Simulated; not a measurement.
# TiSi (Amm2), clamped-ion strain scan

Method: DFT PBEsol, scalar-relativistic, plane waves, PAW. Settings: plane waves to 420 eV, k-mesh 12×18×18 (Γ-centred), Gaussian smearing 0.15 eV. No spin polarisation. Energies are free energies at this smearing, counted from the undisturbed cell; pressure is positive in compression.

The undisturbed cell (as given, not relaxed at this level; it stands at -4.4 GPa, and it needn't be the usual structure):

```
CELL_PARAMETERS angstrom
3.79895 0.00000 0.00000
0.00000 1.80670 2.13948
0.00000 -1.80670 2.13948
ATOMIC_POSITIONS crystal
Ti 0.00000 0.04484 0.04484
Si 0.50000 0.55666 0.55666
```

The cell is strained by ε times the Voigt pattern (0, 0, 0, 0, 1, 0) (xx, yy, zz, yz, xz, xy; engineering shear) with fractional coordinates fixed. The cell is metallic on the mesh throughout.

| ε | ΔE (meV/atom) | stress summed along the pattern (GPa, tension positive) | pressure (GPa) |
| --- | --- | --- | --- |
| -0.0200 | -0.2 | 0.18 | -4.4 |
| -0.0100 | -0.1 | 0.10 | -4.4 |
| 0.0000 | 0.0 | 0.00 | -4.4 |
| 0.0025 | 0.0 | -0.03 | -4.4 |
| 0.0050 | 0.0 | -0.05 | -4.4 |
| 0.0075 | 0.0 | -0.07 | -4.4 |
| 0.0125 | ? | ? | -4.4 |
| 0.0150 | ? | ? | -4.4 |
| 0.0175 | -0.2 | -0.16 | -4.4 |

By symmetry 0.0200 repeats -0.0200, -0.0150 repeats 0.0150, 0.0100 repeats -0.0100, -0.0050 repeats 0.0050 in energy, with the opposite slope along the path. All sampled points lie below the start, which is a maximum along this line.

**Question.** Give the withheld values.

**Answer.** ΔE (meV/atom) at ε = 0.0125: -0.1; stress summed along the pattern (GPa, tension positive) at ε = 0.0125: -0.12; ΔE (meV/atom) at ε = 0.0150: -0.1; stress summed along the pattern (GPa, tension positive) at ε = 0.0150: -0.14.

Timing: 9 of the runs behind this (PBEsol single point; inputs of 2 atoms) needed 26 to 50 s of wall time each (median 35 s), on one thread of AMD EPYC 7R43 (Zen 3) or Arm Neoverse V1. Launch command: `dft run input.yaml --threads 1 --pin off --max-ram 2560MiB --backend cpu --events-out ev --progress --plain --runs-dir out`. The hosts were shared, and the program was a development build.
